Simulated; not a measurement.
The elements of this relaxed crystal are hidden behind letters.

```
lattice vectors (Å)
   3.0544    0.0000    0.0000
   0.0000    9.0944    0.0000
   0.0000    0.0000    3.5382
fractional positions
X 0.0000 0.7828 0.2383
X 0.0000 0.2172 0.2383
X 0.5000 0.5000 0.4874
X 0.5000 0.0000 0.7411
Z 0.5000 0.3193 0.2499
Z 0.5000 0.0000 0.2412
Z 0.0000 0.5000 0.7135
Z 0.5000 0.6807 0.2499
Z 0.0000 0.8581 0.7419
Z 0.0000 0.1419 0.7419
```

Method: DFT PBE, scalar-relativistic, plane waves, PAW. Cutoff 420 eV, Γ-centred 8×4×6 mesh (10-atom cell), Gaussian smearing of 0.02 eV, no spin polarisation.

- Space group: Pmm2 (No. 25)
- Conventional cell: a = 3.054 Å, b = 9.094 Å, c = 3.538 Å
- Volume per atom: 9.83 Å³
- Density: 3.45 g/cm³
- Energy over the elements: −2.863 eV/atom
- Gap on the 8×4×6 mesh of the 10-atom cell: 3.67 eV

Energies are uncorrected and count from the elements' standard states at the same level.

Problem. X is a p-block element of period 3 and Z is a p-block element of period 2. Which elements are they?

Solution. X = Al, Z = O, so the formula is Al2O3. Density times volume gives a mean mass of 3.45 × 9.83/1.6605 = 20.4 u per atom, and this set has 20.4 u. Among the elements that the hints allow, noble gases aside, only these give it. Al on a site of symmetry m has 4 O at 1.79–1.91 Å; Al on a site of symmetry mm2 is surrounded by 2 O at 1.72 Å and 2 O at 1.85 Å; O on a site of symmetry m is surrounded by 3 Al at 1.79–1.85 Å; 4 more sites not described.

Kohn–Sham gaps at this level usually fall short of measured ones. Symmetry constrained the relaxation, so the result can be a saddle point. Another cell of Al2O3 relaxed alike, in R-3c (a cell as deposited in COD), lies 116 meV/atom lower, so this cell isn't the stable form at this level.

Wall times with 10 atoms in the input, where recorded: PBE single point (2 runs), 40 s to 3.1 min each; PBE cell relaxation (3 runs), 48 s to 14 min each. They ran on one thread of Intel Xeon at 2.5 GHz (Skylake/Cascade Lake). Launch command: `dft run input.yaml --threads 1 --pin off --max-ram 2560MiB --backend cpu --events-out ev --progress --plain --runs-dir out`. This isn't a like-for-like benchmark. The hosts were shared, and the program was a development build.
